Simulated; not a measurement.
A relaxation computed with an electronic-structure code, from input to last step.

```yaml
crystal:
  lattice:
    - [3.706, 0.0, 0.0]
    - [0.0, 3.706, 0.0]
    - [0.0, 0.0, 8.271]
  atoms:
    - { symbol: Zr, position: [0.0, 0.5, 0.263] }
    - { symbol: Zr, position: [0.5, 0.0, 0.737] }
    - { symbol: Ge, position: [0.0, 0.0, 0.0] }
    - { symbol: Ge, position: [0.5, 0.5, 0.0] }
    - { symbol: Se, position: [0.0, 0.5, 0.62] }
    - { symbol: Se, position: [0.5, 0.0, 0.38] }
basis:
  ecutwfc: 420
kpoints:
  mp_grid: { grid: [10, 10, 4] }
hamiltonian:
  xc: pbesol
scf:
  occupations: { method: gaussian, width: 0.1 }
output:
  forces: true
  stress: true
  eigenvalues: true
  write_density: true
  write_potential: true
  elf: true
  volumetric_format: npy
relax:
  adjacent_minimum: "off"
  f_tol: 0.005
  max_steps: 80
  cell: { stress_tol: 0.05 }
```

```bash
dft run input.yaml --threads 1 --pin off --max-ram 2560MiB --backend cpu --events-out ev --progress --plain --runs-dir out
```

All numbers below come from DFT PBEsol, scalar-relativistic, plane waves, PAW.

Of 7 frames 6 are shown, positions in Å and forces in eV/Å; the SCF threshold varies from step to step. Steps run on the plane waves of an earlier cell, with a Pulay correction in the pressure. The basis is chosen afresh for the last frame, the zero of the energies, and at times for earlier ones too; energy and pressure can step there, also at an unchanged geometry. Where two frames share a geometry here, they differ by under 2 meV/atom and 0.3 GPa. The mark taken_back stands on steps that the optimiser undid.

```xyz
6
Lattice="3.7060 0.0000 0.0000 0.0000 3.7060 0.0000 0.0000 0.0000 8.2710" Properties=species:S:1:pos:R:3:forces:R:3 pbc="T T T" step=1 free_energy_over_end_meV_per_atom=1.64 pressure_GPa=-1.63
Zr    0.0000    1.8530    2.1753    0.0000    0.0000    0.0421
Zr    1.8530    0.0000    6.0957    0.0000    0.0000   -0.0421
Ge    0.0000    0.0000    0.0000    0.0000    0.0000    0.0000
Ge    1.8530    1.8530    0.0000    0.0000    0.0000    0.0000
Se    0.0000    1.8530    5.1280    0.0000    0.0000    0.0278
Se    1.8530    0.0000    3.1430    0.0000    0.0000   -0.0278
6
Lattice="3.6628 0.0000 0.0000 0.0000 3.6628 0.0000 0.0000 0.0000 8.2126" Properties=species:S:1:pos:R:3:forces:R:3 pbc="T T T" step=2 free_energy_over_end_meV_per_atom=1.79 pressure_GPa=1.96 taken_back
Zr    0.0000    1.8314    2.1685    0.0000    0.0000   -0.0451
Zr    1.8314    0.0000    6.0441    0.0000    0.0000    0.0451
Ge    0.0000    0.0000    0.0000    0.0000    0.0000    0.0000
Ge    1.8314    1.8314    0.0000    0.0000    0.0000    0.0000
Se    0.0000    1.8314    5.0856    0.0000    0.0000    0.0043
Se    1.8314    0.0000    3.1270    0.0000    0.0000   -0.0043
6
Lattice="3.6849 0.0000 0.0000 0.0000 3.6849 0.0000 0.0000 0.0000 8.2619" Properties=species:S:1:pos:R:3:forces:R:3 pbc="T T T" step=3 free_energy_over_end_meV_per_atom=0.00 pressure_GPa=-0.21
Zr    0.0000    1.8424    2.1757    0.0000    0.0000   -0.0093
Zr    1.8424    0.0000    6.0861    0.0000    0.0000    0.0093
Ge    0.0000    0.0000    0.0000    0.0000    0.0000    0.0000
Ge    1.8424    1.8424    0.0000    0.0000    0.0000    0.0000
Se    0.0000    1.8424    5.1205    0.0000    0.0000    0.0111
Se    1.8424    0.0000    3.1413    0.0000    0.0000   -0.0111
6
Lattice="3.6809 0.0000 0.0000 0.0000 3.6809 0.0000 0.0000 0.0000 8.2649" Properties=species:S:1:pos:R:3:forces:R:3 pbc="T T T" step=4 free_energy_over_end_meV_per_atom=-0.04 pressure_GPa=0.02
Zr    0.0000    1.8404    2.1749    0.0000    0.0000    0.0007
Zr    1.8404    0.0000    6.0900    0.0000    0.0000   -0.0007
Ge    0.0000    0.0000    0.0000    0.0000    0.0000    0.0000
Ge    1.8404    1.8404    0.0000    0.0000    0.0000    0.0000
Se    0.0000    1.8404    5.1234    0.0000    0.0000    0.0026
Se    1.8404    0.0000    3.1415    0.0000    0.0000   -0.0026
6
Lattice="3.6805 0.0000 0.0000 0.0000 3.6805 0.0000 0.0000 0.0000 8.2690" Properties=species:S:1:pos:R:3:forces:R:3 pbc="T T T" step=5 free_energy_over_end_meV_per_atom=-0.04 pressure_GPa=-0.01
Zr    0.0000    1.8403    2.1759    0.0000    0.0000   -0.0065
Zr    1.8403    0.0000    6.0931    0.0000    0.0000    0.0065
Ge    0.0000    0.0000    0.0000    0.0000    0.0000    0.0000
Ge    1.8403    1.8403    0.0000    0.0000    0.0000    0.0000
Se    0.0000    1.8403    5.1267    0.0000    0.0000   -0.0032
Se    1.8403    0.0000    3.1423    0.0000    0.0000    0.0032
6
Lattice="3.6806 0.0000 0.0000 0.0000 3.6806 0.0000 0.0000 0.0000 8.2683" Properties=species:S:1:pos:R:3:forces:R:3 pbc="T T T" step=7 free_energy_over_end_meV_per_atom=0.00 pressure_GPa=0.00
Zr    0.0000    1.8403    2.1754    0.0000    0.0000    0.0000
Zr    1.8403    0.0000    6.0929    0.0000    0.0000    0.0000
Ge    0.0000    0.0000    0.0000    0.0000    0.0000    0.0000
Ge    1.8403    1.8403    0.0000    0.0000    0.0000    0.0000
Se    0.0000    1.8403    5.1259    0.0000    0.0000    0.0001
Se    1.8403    0.0000    3.1424    0.0000    0.0000   -0.0001
```

It took 3.6 min on 1 thread of Arm Neoverse V1, on a shared host, peak memory 0.59 GiB.